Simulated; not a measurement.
## Nb: the change of pressure with volume scale

Periodic Kohn-Sham DFT of a crystal at fixed atoms, scaled to volume_scale times the given cell; pressure positive in compression, energy less spherical unpolarised free atoms, largest_vzz the field gradient of largest size among the nuclei. The results are calculated, by an electronic-structure code.

The cell before it is scaled or strained (space group Fm-3m, No. 225):
```
Nb
1.0
      0.0000     2.1150     2.1150
      2.1150     0.0000     2.1150
      2.1150     2.1150     0.0000
Nb
1
Direct
  0.00000 0.00000 0.00000
```

Settings of every row: method all-electron PAW; functional PBE; relativity scalar; k mesh 13x13x13; filling fermi-dirac; smearing width 0.08 eV; nucleus gaussian.

Atom start moment: 0 on all atoms.

```
row  volume scale  V (Å³/atom)  pressure (GPa)
  1          0.94       17.786          10.026
  2          0.96       18.165           5.967
  3          0.98       18.543               ?
  4          0.99       18.733            0.54
  5          1.01       19.111          -2.677
  6          1.02         19.3          -4.174
  7          1.04       19.679          -6.963
  8          1.06       20.057          -9.497
```

Question: what pressure should row 3 give?

Worked fit of pressure. Take u = (V_r/V)^(2/3) − 1 with V_r = 19.111 Å³ an atom, which is twice the finite (Eulerian) strain; such expansions in the strain, on which the Birch-Murnaghan equation of state is built, carry the rest volume and the bulk modulus. The shown rows have u = 0.04907, 0.03442, 0.01341, 0, -0.00654, -0.01934, -0.0317. Least squares give pressure = −2.6744 + 232.351 × u + 540.41 × u² GPa; a straight line predicts inner rows, each left out in turn, worse (root mean square 0.31 against 0.004 GPa). The rows lie off it by -0.002, 0.004, 0.001, -0.003, -0.003, 0.003, 0.000. The pressure vanishes at u = 0.0112, or V = 18.79 Å³ an atom, and there the bulk modulus at fixed shape and fractions is B = −V dP/dV = (2/3)(1 + u) dP/du = 165 GPa. The withheld row has u = 0.02032, so the fit gives −2.6744 + 232.351 × (0.02032) + 540.41 × (0.02032)² = 2.270 GPa.

The calculation gave 2.265 GPa. The fit lies 0.005 GPa (0.026 % of the column's range) above it; its largest miss of a shown row is 0.004 GPa.

Time and hardware: 8 timed runs behind this took 2 to 2.1 s of wall time each (median 2 s), on one thread of Intel Xeon 6975P-C (Granite Rapids). Launch command: `dft run input.yaml --threads 1 --pin off --max-ram 3072MiB --backend cpu --events-out ev --progress --plain --runs-dir out`. The hosts were shared, so the times are rough. The program was a development build.
